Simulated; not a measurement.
Input and command of a calculation (plane waves; scalar-relativistic PAW potentials unless the input names others):

```yaml
crystal:
  lattice:
    - [4.8660029989, 0.0, 0.0]
    - [0.0, 4.8660029989, 0.0]
    - [0.0, 0.0, 4.8660029989]
  atoms:
    - { symbol: Ga, position: [0.1344016365, 0.1344016365, 0.1344016365] }
    - { symbol: Ga, position: [0.3655983635, 0.8655983635, 0.6344016365] }
    - { symbol: Ga, position: [0.8655983635, 0.6344016365, 0.3655983635] }
    - { symbol: Ga, position: [0.6344016365, 0.3655983635, 0.8655983635] }
    - { symbol: Pt, position: [0.4014527032, 0.4014527032, 0.4014527032] }
    - { symbol: Pt, position: [0.0985472968, 0.5985472968, 0.9014527032] }
    - { symbol: Pt, position: [0.5985472968, 0.9014527032, 0.0985472968] }
    - { symbol: Pt, position: [0.9014527032, 0.0985472968, 0.5985472968] }
basis:
  ecutwfc: 420
kpoints:
  mp_grid: { grid: [8, 8, 8] }
hamiltonian:
  xc: pbe
scf:
  occupations: { method: gaussian, width: 0.1 }
  max_iter: 60
output:
  forces: true
  eigenvalues: true
  stress: true
accuracy: [1, 2]
```

```bash
dft run input.yaml --threads 1 --pin off --max-ram 2560MiB --backend cpu --events-out ev --progress --plain --runs-dir out
```

**Question.** What is wrong with this input?

**Answer.** The program refuses it, because of a value of the wrong type (accuracy: not typed → [1, 2]). Without that key it is accepted.

Abridged log:
```
Error: YAML parse error: error: line 28 column 11: expected string scalar
  --> <input>:28:11
   |
26 |   eigenvalues: true
27 |   stress: true
28 | accuracy: [1, 2]
   |           ^ expected string scalar
```